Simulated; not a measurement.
Here is a calculation.

The input input.yaml:

```yaml
crystal:
  lattice:
    - [0.0, 2.223, 2.223]
    - [2.223, 0.0, 2.223]
    - [2.223, 2.223, 0.0]
  atoms:
    - { symbol: Ta, position: [0.0, 0.0, 0.0] }
    - { symbol: C, position: [0.5, 0.5, 0.5] }
hamiltonian:
  xc: pbe
  pseudopotentials: { kind: paw }
kpoints:
  mp_grid: { grid: [10, 10, 10] }
scf:
  occupations: { method: gaussian, width: 0.026 }
output:
  forces: true
  stress: true
  eigenvalues: true
```

Potentials or basis: built-in PAW.

The run is started by

```sh
$ dft run input.yaml --threads 2 --pin off --max-ram 5632MiB --backend cpu --events-out ev --progress --plain --runs-dir out
```

Q: Estimate the band gap on the k mesh.

A: None (metal or under the smearing width).

Q: What does it give for the pressure?

A: 6.6 GPa.

Caveat: the pressure holds a Pulay correction of +0.3 GPa for the finite cutoff. The run has no spin-orbit coupling, so splittings on Ta are missing.

The PBE single point behind this (2 atoms in its input) needed 0.41 s of wall time on 2 threads of Intel Xeon 6975P-C (Granite Rapids), with a peak memory of 0.34 GiB. The host was shared, so the time is rough. The program was a development build.
